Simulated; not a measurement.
**TiRh3 under changes of volume**

One of the cells (13.958 Å³/atom); the others are scaled copies at fixed shape and fractional positions:

```
Rh Ti
1.0
     3.82200    0.00000    0.00000
     0.00000    3.82200    0.00000
     0.00000    0.00000    3.82200
Rh Ti
3 1
Direct
  0.50000 0.50000 0.00000
  0.50000 0.00000 0.50000
  0.00000 0.50000 0.50000
  0.00000 0.00000 0.00000
```

- Program: an electronic-structure code
- Functional: PBEsol
- Potentials or basis: all-electron LAPW, scalar-relativistic
- Cutoff: 274 eV (chosen from the basis error)
- Basis error allowed: 0.001 eV/atom
- k mesh: 7 × 7 × 7
- Occupations: fermi-dirac, width 0.05 eV
- Spin: no spin polarisation

```tsv
volume (Å³/atom)	energy over the lowest point (meV/atom)	pressure (GPa)
13.120	22.80	12.9
13.399	6.13	6.5
13.678	0.00	0.8
13.958	3.24	-4.3
14.237	?	?
14.516	33.76	-12.8
14.795	59.28	-16.3
```

Task: What does the run at 14.237 Å³/atom give?

Result: Energy over the lowest point 14.80 meV/atom; pressure -8.8 GPa.

Worked out: A Birch-Murnaghan fit of order 3 (a polynomial in V^(-2/3)) to the other rows has its minimum at 13.72 Å³/atom with B0 = V·E''(V) = 260 GPa and B' = 4.8. It gives 14.81 meV/atom at 14.237 Å³/atom, against the run's 14.80, and -dE/dV = -8.8 GPa, against -8.8.

Energies are extrapolated to zero smearing.

Run times: 7 timed runs behind this (PBEsol single point; inputs of 4 atoms) needed 16 to 18 s of wall time each (median 17 s), on 2 threads of Arm Neoverse V1. Launch command: `dft run input.yaml --threads 2 --pin off --max-ram 8192MiB --backend cpu --events-out ev --progress --plain --runs-dir out`. The hosts were shared, so the times are rough. The program was a development build.
